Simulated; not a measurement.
**How long does this run take?**

```yaml
crystal:
  lattice:
    - [5.75872435, 0.0, 0.0]
    - [0.0, 7.58046239, 0.0]
    - [0.0, 0.0, 5.22677739]
  atoms:
    - { symbol: "Y", position: [0.41627963, 0.25, 0.02965172] }
    - { symbol: "Y", position: [0.58372037, 0.75, 0.97034828] }
    - { symbol: "Y", position: [0.08372037, 0.75, 0.52965172] }
    - { symbol: "Y", position: [0.91627963, 0.25, 0.47034828] }
    - { symbol: Rh, position: [0.0, 0.0, 0.0] }
    - { symbol: Rh, position: [0.5, 0.0, 0.5] }
    - { symbol: Rh, position: [0.0, 0.5, 0.0] }
    - { symbol: Rh, position: [0.5, 0.5, 0.5] }
    - { symbol: O, position: [0.19036868, 0.06132476, 0.3234122] }
    - { symbol: O, position: [0.80963132, 0.93867524, 0.6765878] }
    - { symbol: O, position: [0.30963132, 0.93867524, 0.8234122] }
    - { symbol: O, position: [0.80963132, 0.56132476, 0.6765878] }
    - { symbol: O, position: [0.69036868, 0.06132476, 0.1765878] }
    - { symbol: O, position: [0.19036868, 0.43867524, 0.3234122] }
    - { symbol: O, position: [0.69036868, 0.43867524, 0.1765878] }
    - { symbol: O, position: [0.30963132, 0.56132476, 0.8234122] }
    - { symbol: O, position: [0.55146355, 0.25, 0.63223244] }
    - { symbol: O, position: [0.44853645, 0.75, 0.36776756] }
    - { symbol: O, position: [0.94853645, 0.75, 0.13223244] }
    - { symbol: O, position: [0.05146355, 0.25, 0.86776756] }
kpoints:
  mp_grid: { grid: [4, 3, 5] }
scf:
  occupations: { method: fermi_dirac, width: 0.02 }
hamiltonian:
  xc: r2scan
  pseudopotentials: { kind: paw }
output:
  forces: true
  stress: true
  populations: true
  efg: { quadrupole_moments_barn: { O: -0.02558 }, contact_densities: true }
```

```sh
dft run input.yaml --threads 1 --pin off --max-ram 2560MiB --backend cpu --events-out ev --progress --plain --runs-dir out
```

It runs on 1 thread of Intel Xeon 6975P-C (Granite Rapids) (x86_64; 16 cores open to the job, memory cap 2.5 GiB, no GPU), a shared host with a load of 0.4 a core.

Task: Estimate the wall time and the peak memory.

Result: About 43 s of wall time (43 s of CPU time) and 1.2 GiB. The run holds 184 valence electrons in 112 bands, about 5809 plane waves a k-point and 18 irreducible k-points, and took 9 SCF iterations. Times on a shared host vary by tens of per cent.
